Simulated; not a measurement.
# KBF4: do the settings matter for the field gradients?

Cell: a COD entry, ions relaxed with PBE at fixed cell.

```xyz
24
Lattice="8.6588 0.0000 0.0000 0.0000 5.4800 0.0000 0.0000 0.0000 7.0299" Properties=species:S:1:pos:R:3 pbc="T T T"
K     1.5853    1.3700    1.1293
K     2.7441    4.1100    4.6442
K     5.9147    1.3700    2.3857
K     7.0735    4.1100    5.9006
B     0.5548    1.3700    4.8443
B     3.7746    4.1100    1.3294
B     4.8842    1.3700    5.7005
B     8.1040    4.1100    2.1856
F     1.5937    1.3700    3.8930
F     2.7357    4.1100    0.3780
F     5.9231    1.3700    6.6519
F     7.0651    4.1100    3.1369
F     7.9568    1.3700    4.2229
F     5.0314    4.1100    0.7079
F     3.6274    1.3700    6.3220
F     0.7020    4.1100    2.8070
F     0.6790    0.2185    5.6680
F     3.6504    5.2615    2.1530
F     5.0084    2.5215    4.8769
F     7.9798    2.9585    1.3619
F     7.9798    5.2615    1.3619
F     5.0084    0.2185    4.8769
F     3.6504    2.9585    2.1530
F     0.6790    2.5215    5.6680
```

Sites (sets of like atoms) are named by element and the number of their first atom in this list.

Reference run. Computed with an electronic-structure code: DFT, PBE, plane waves and PAW, scalar-relativistic, 420 eV cutoff, Γ-centred 3×4×3 k-points, Fermi–Dirac smearing 0.02 eV.

Task: The input is changed as follows: `basis.xc_grid`: not typed → 1; `basis.ecutrho_ratio`: not typed → 8. What happens to V_zz (10²¹ V/m²) and η?

Result: 

```csv
site,atom,V_zz reference,η reference,V_zz changed,η changed
K,1,0.70,0.71,0.71,0.70
B,5,-0.13,0.83,-0.13,0.83
F9,9,14.45,0.01,14.48,0.01
F13,13,14.86,0.00,14.89,0.00
F17,17,14.06,0.01,14.08,0.01
```

No V_zz moves by more than 0.03.

Run times: of two timed runs behind this (inputs of 24 atoms), the shorter took 28 s of wall time and the longer 60 s, on one thread of Intel Xeon 6975P-C (Granite Rapids). Launch command: `dft run input.yaml --threads 1 --pin off --max-ram 3072MiB --backend cpu --events-out ev --progress --plain --runs-dir out`. The hosts were shared with other jobs. The program was a development build.
